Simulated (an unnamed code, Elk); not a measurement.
## InSb: levels along high-symmetry lines

```yaml
crystal:
  lattice:
    - [2.91900, 0.00000, 0.00000]
    - [0.00000, 5.61800, 0.00000]
    - [0.00000, 0.00000, 3.06600]
  atoms:
    - { symbol: In, position: [0.00000, 0.00000, 0.00000] }
    - { symbol: Sb, position: [0.00000, 0.50000, 0.75000] }
```

Atom numbers follow the list: In1, Sb2.

The geometry is COD entry 1540804, unchecked; take it as a test cell. Its inner coordinates are ideal values, not refined ones.

No spin–orbit coupling, which matters for the heavy atoms here.

Computed with Elk 11.2.3 with local patches, DFT, PBE, all-electron APW+lo, Dirac cores, scalar-relativistic bands.

Sampling and basis: a Γ-centred 10×5×9 k mesh, Fermi–Dirac smearing of 0.0272 eV, R·Kmax = 8 on the mean sphere radius, lmax = 10, no spin polarisation; the unnamed code's LAPW agrees with Elk's plain run of this crystal in finding no gap (where the two part, Elk's levels and gaps are left out).

Points in fractions of the reciprocal vectors of this cell: Γ (0, 0, 0), X (0.5, 0, 0), S (0.5, 0.5, 0), Y (0, 0.5, 0), Z (0, 0, 0.5), U (0.5, 0, 0.5), R (0.5, 0.5, 0.5), T (0, 0.5, 0.5). The path joins them by straight lines in the order Γ–X–S–Y–Γ–Z–U–R–T; legs that retrace an earlier one aren't tabulated. Energies are in eV from the Fermi level.

Problem. Is there a gap?

Solution. none: bands cross the Fermi level, a metal.

Problem. List the levels between -14 and 8 eV at the symmetry points.

Solution. 
Γ: -12.51, -6.79, -5.36, 3.69, 5.02, 6.41, 7.19
X: -9.08, -5.90, -2.62, -2.47, -1.58, 2.93, 6.44
S: -8.99, -5.44, -5.11, -2.88, 3.23, 4.25, 6.42, 6.67, 7.48
Y: -12.26, -9.00, -0.11, 0.79, 3.69, 5.37, 7.37, 7.86
Z: -9.72, -6.20, -2.90, -2.63, -1.73, 1.62, 7.40
U: -6.14, -3.65, -3.32, 0.04, 0.19, 1.40, 1.77, 3.17, 4.88, 5.79, 6.21, 7.09
R: -5.99, -3.42, -3.00, -1.84, -0.13, 0.07, 2.61, 4.13, 5.95, 7.40
T: -9.53, -5.60, -5.50, -3.44, 2.54, 3.84, 6.84, 7.17, 7.60

Wall time of the runs with 2 atoms in the input: unnamed code, 2.2 min. They ran on one thread (processor not recorded). The unnamed code was a development build.
